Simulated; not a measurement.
# Li interstitial in ZrO$_{2}$

Theory: DFT PBE, scalar-relativistic, plane waves, PAW. (420 eV cutoff, 2×2×2 k-mesh, shifted by half a step, Gaussian smearing of 0.01 eV, collinear spin)

Host crystal, relaxed:

```
Zr O
1.0
    -2.01560    2.01560    5.38020
     2.01560   -2.01560    5.38020
     2.01560    2.01560   -5.38020
Zr O
2 4
Direct
  0.00000 0.00000 0.00000
  0.75000 0.25000 0.50000
  0.79882 0.79882 0.00000
  0.20118 0.20118 0.00000
  0.95118 0.45118 0.50000
  0.54882 0.04882 0.50000
```

Supercell of 30 atoms, rows in host cell vectors: -1 1 1; 2 1 2; -1 0 -2. Atoms relax at the host's cell, keeping the symmetry that the supercell leaves at the site. The cell is small, so energies carry finite-size errors of tenths of an eV. The host's Kohn–Sham gap is 3.90 eV. Atoms are taken from and returned to the elements' standard states.

Defect: Li interstitial set at (0.000, 0.643, 0.357) of the host cell. In charge 0 some atom moved by up to 1.3 Å, so the relaxed defect can differ in kind from the start. Before relaxation its nearest neighbours are 1 O at 2.14 Å, 2 O at 2.19 Å, 1 O at 2.21 Å.

| charge | E_f at the valence band top (eV) | moment (μB) | largest move (Å) | atoms near the site |
| --- | --- | --- | --- | --- |
| 0 | 0.05 | 0.50 | 1.28 | 4 O at 1.94 Å, 4 Zr at 2.90 Å |

Fractional moments come from partly filled bands of the small cell.

Time and hardware: 5 of the runs behind this took 3.3 s to 5.5 min of wall time each (median 11 s), on 1 to 4 threads of Arm Neoverse N1 (where recorded). For example: PBE single point (30 atoms), 11 s on 4 threads; PBE relaxation (31 atoms), 5.5 min on 4 threads. Each time covers all that its run computed. Some machines were shared, and the program was a development build.
